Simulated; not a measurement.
# Ga: the effect of functional

Crystal: Ga.

```xyz
2
Lattice="2.8329 0.0000 0.0000 0.0000 3.3460 0.0000 -1.3698 0.0000 4.0685" Properties=species:S:1:pos:R:3 pbc="T T T"
Ga   -0.6737    2.5095    3.1334
Ga    2.1368    0.8365    0.9351
```

This isn't the form of Ga at room conditions, which is orthorhombic.

The cell isn't the ideal one: volume scaled by 1.06.

Alike in all runs:

| Item | Value |
| --- | --- |
| Program | unnamed code |
| Task | single point |
| Potentials or basis | all-electron LAPW, scalar-relativistic |
| Cutoff | 239 eV (chosen from the basis error) |
| Basis error allowed | 0.001 eV/atom |
| k mesh | 10 × 8 × 7 |
| Occupations | fermi-dirac, width 0.05 eV |
| Spin | no spin polarisation |

```csv
functional,pressure (GPa),largest force (eV/Å)
LDA,?,?
PBEsol,-3.6,0.05
r2SCAN,-3.2,0.04
```

Question: What does the run with functional LDA give?

Answer: Pressure -5.4 GPa; largest force 0.04 eV/Å.

Wall times with 2 atoms in the input: LDA single point, 23 s; PBEsol single point, 23 s; r2SCAN single point, 28 s. They ran on one thread of AMD EPYC 7R43 (Zen 3). The times give a sense of scale, and aren't a controlled comparison. The hosts were shared, and the program was a development build.
